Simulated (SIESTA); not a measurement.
# InP under changes of volume

One of the cells (25.728 Å³/atom); the others are scaled copies at fixed shape and fractional positions:

```
In P
1.0
     4.16811    0.00000    0.00000
    -2.08406    3.60969    0.00000
     0.00000    0.00000    6.83999
In P
2 2
Direct
  0.33333 0.66667 0.00020
  0.66667 0.33333 0.50020
  0.33333 0.66667 0.37480
  0.66667 0.33333 0.87480
```

Measurements of this composition are mostly on another form, of space group No. 216.

- Program: SIESTA 5.4.2
- Functional: LDA
- Potentials or basis: PseudoDojo 0.4 standard (LDA files)
- Basis: DZP (energy shift 0.003 Ry; two zetas on semicore shells)
- Grid cutoff: 500 Ry
- Energy shift: 0.003 Ry
- k mesh: 7 × 7 × 4
- Occupations: fermi-dirac, width 0.05 eV
- Spin: no spin polarisation

```tsv
volume (Å³/atom)	energy over the lowest point (meV/atom)	pressure (GPa)	gap on the mesh (eV)	largest force (eV/Å)
24.184	3.53	1.9	0.90	0.016
24.699	0.00	0.3	0.77	0.011
25.213	1.36	-1.1	0.64	0.006
25.728	7.11	-2.4	0.52	0.003
26.242	16.76	-3.6	0.40	0.003
26.757	?	?	?	?
27.272	46.03	-5.4	0.18	0.009
```

Problem. What does the run at 26.757 Å³/atom give?

Solution. Energy over the lowest point 29.87 meV/atom; pressure -4.6 GPa; gap on the mesh 0.29 eV; largest force 0.006 eV/Å.

Worked out: A Birch-Murnaghan fit of order 3 (a polynomial in V^(-2/3)) to the other rows has its minimum at 24.80 Å³/atom with B0 = V·E''(V) = 72 GPa and B' = 4.7 at fixed shape and positions, which overstates the stiffness. It gives 29.85 meV/atom at 26.757 Å³/atom, against the run's 29.87, and -dE/dV = -4.6 GPa, against -4.6. A straight line through the other rows of the gap, of slope -6 eV per unit of ln V (its deformation potential), gives 0.29 eV, against the run's 0.29.

Energies are extrapolated to zero smearing.

Caveats: spin-orbit coupling is left out, which moves the levels of the heavy elements; the basis of atomic orbitals isn't converged, which shifts pressures, moduli and gaps; an odd mesh through Γ misses points on the zone boundary, where band edges often lie (some runs).

Timing: 7 timed runs behind this (LDA single point; inputs of 4 atoms) needed 30 to 38 s of wall time each (median 35 s), on one thread of AMD EPYC 9R45 (Zen 5). Launch command of the longest: `siesta InP.fdf > InP.out 2>&1`. The hosts were shared with other jobs.
